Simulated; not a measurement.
# SiO$_{2}$: one atom moved along a line

Level of theory: DFT LDA, scalar-relativistic, plane waves, PAW. Cutoff 420 eV, Γ-centred 8×8×8 k-points, Gaussian smearing of 0.05 eV. No spin polarisation. Energies are free energies at this smearing, counted from the undisturbed cell; pressure is positive in compression.

Zero of the scan (relaxed at this level; this form isn't the usual structure):

```
Si O
1.0
    -2.46250    2.46250    3.64367
     2.46250   -2.46250    3.64367
     2.46250    2.46250   -3.64367
Si O
2 4
Direct
  0.00000 0.00000 0.00000
  0.75000 0.25000 0.50000
  0.97428 0.62500 0.84928
  0.37500 0.22428 0.34928
  0.77572 0.12500 0.15072
  0.87500 0.02572 0.65072
```

Atom 3 (O) is moved by x along the Cartesian unit vector (0.000, 1.000, 0.000); the cell and all other atoms stay fixed.

Question: Over the sampled range (-0.4500 to 0.4500), is the undisturbed cell the lowest point?

Answer: Yes, every other sampled point lies higher.

Question: Which end lies higher in energy, -0.4500 or +0.4500?

Answer: +0.4500: 1132.0 against 735.0.

Question: Does the gap on the k-mesh survive along the scan?

Answer: It is 5.76 eV at the start and stays between 4.77 and 5.76 eV.

The scan:

| x (Å) | ΔE (meV/cell) |
| --- | --- |
| -0.4500 | 735.0 |
| -0.3000 | 369.0 |
| -0.1500 | 103.0 |
| 0.0000 | 0.0 |
| 0.0750 | 29.1 |
| 0.1500 | 119.8 |
| 0.2250 | 275.3 |
| 0.3000 | 497.0 |
| 0.3750 | 783.6 |
| 0.4500 | 1132.0 |

Time and hardware: 10 of the runs behind this (LDA single point; inputs of 6 atoms) took 8.9 to 15 s of wall time each (median 13 s), on 1 to 2 threads of Intel Xeon 6975P-C (Granite Rapids) or Intel Xeon at 2.5 GHz (Skylake/Cascade Lake). Launch command of the longest: `dft run input.yaml --threads 1 --pin off --max-ram 2560MiB --backend cpu --events-out ev --progress --plain --runs-dir out`. The hosts were shared with other jobs. The program was a development build.
